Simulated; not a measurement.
The system is CrSiTe3.

```
Te Cr Si
1.0
     3.41526    1.97180    7.25768
    -3.41526    1.97180    7.25768
     0.00000   -3.94360    7.25768
Te Cr Si
6 2 2
Direct
  0.43975 0.07765 0.72118
  0.07765 0.72118 0.43975
  0.72118 0.43975 0.07765
  0.27882 0.56025 0.92235
  0.92235 0.27882 0.56025
  0.56025 0.92235 0.27882
  0.66619 0.66619 0.66619
  0.33381 0.33381 0.33381
  0.05220 0.05220 0.05220
  0.94780 0.94780 0.94780
```

The cell is a database's computed one.

Program: an electronic-structure code. Alike in all runs: potentials or basis built-in PAW; spin collinear, ferromagnetic start; cell as given; smearing fermi-dirac 0.05 eV.

Q: Order these runs on this cell by their band gap on the k mesh, lowest first.
A. level r2SCAN; k mesh 5 × 5 × 5; cutoff (eV) 500; points for each segment of the path 10
B. level PBE0; k mesh 4 × 4 × 4; cutoff (eV) 420
C. level HSE06; k mesh 4 × 4 × 4; cutoff (eV) 420

A: A (0.68 eV), C (1.07 eV), B (1.69 eV).

Caveats: the magnetic or orbital state may not be the lowest; spin-orbit coupling is left out, which moves the levels of the heavy elements; only a ferromagnetic start was run, and an antiferromagnetic order may lie lower in energy.

A k mesh can miss the band edges.

Not every run made on this cell is shown here.

Time and hardware: 3 timed runs behind this (inputs of 10 atoms) took 2.6 to 3.5 min of wall time each, on 2 to 4 threads of AMD EPYC 7R13 (Zen 3) or Intel Xeon Platinum 8488C (Sapphire Rapids), plus one NVIDIA H100 GPU for 2 of the runs. The hosts were shared, so the times are rough. The program was a development build.
